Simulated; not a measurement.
## TaSeS under changes of volume

One of the cells (21.778 Å³/atom); the others are scaled copies at fixed shape and fractional positions:

```
Ta Se S
1.0
     3.43333    0.00000    0.00000
    -1.71666    2.97335    0.00000
     0.00000    0.00000    6.39995
Ta Se S
1 1 1
Direct
  0.00000 0.00000 0.01060
  0.66667 0.33333 0.74391
  0.33333 0.66667 0.24549
```

The cell comes from a database or a generator and needn't be the stable form of this composition.

| Property | Result |
| --- | --- |
| Program | unnamed code |
| Functional | r2SCAN |
| Potentials or basis | all-electron LAPW, scalar-relativistic |
| Cutoff | 266 eV (chosen from the basis error) |
| Basis error allowed | 0.002 eV/atom |
| k mesh | 9 × 9 × 4 |
| Occupations | fermi-dirac, width 0.05 eV |
| Spin | no spin polarisation |

```tsv
volume (Å³/atom)	energy over the lowest point (meV/atom)	pressure (GPa)	largest force (eV/Å)
20.471	17.62	6.1	0.532
20.907	5.06	3.2	0.190
21.342	0.00	0.6	0.191
21.778	1.69	-1.8	0.485
22.213	?	?	?
22.649	22.74	-5.8	1.012
23.085	40.97	-7.5	1.247
```

Question: What does the run at 22.213 Å³/atom give?

Answer: Energy over the lowest point 9.47 meV/atom; pressure -3.9 GPa; largest force 0.759 eV/Å.

Worked out: A Birch-Murnaghan fit of order 3 (a polynomial in V^(-2/3)) to the other rows has its minimum at 21.44 Å³/atom with B0 = V·E''(V) = 119 GPa and B' = 4.1 at fixed shape and positions, which overstates the stiffness. It gives 9.46 meV/atom at 22.213 Å³/atom, against the run's 9.47, and -dE/dV = -3.9 GPa, against -3.9.

Energies are extrapolated to zero smearing.

Caveats: forces of over 1 eV/Å show positions far from the minimum, so gaps and moduli don't describe the material at rest (some runs).

The runs don't all hold the same shells in valence.

Time and hardware: 7 timed runs behind this (r2SCAN single point; inputs of 3 atoms) took 24 to 27 s of wall time each (median 26 s), on 2 threads of Arm Neoverse V2. Launch command: `dft run input.yaml --threads 2 --pin off --max-ram 8192MiB --backend cpu --events-out ev --progress --plain --runs-dir out`. The hosts were shared, and the program was a development build.
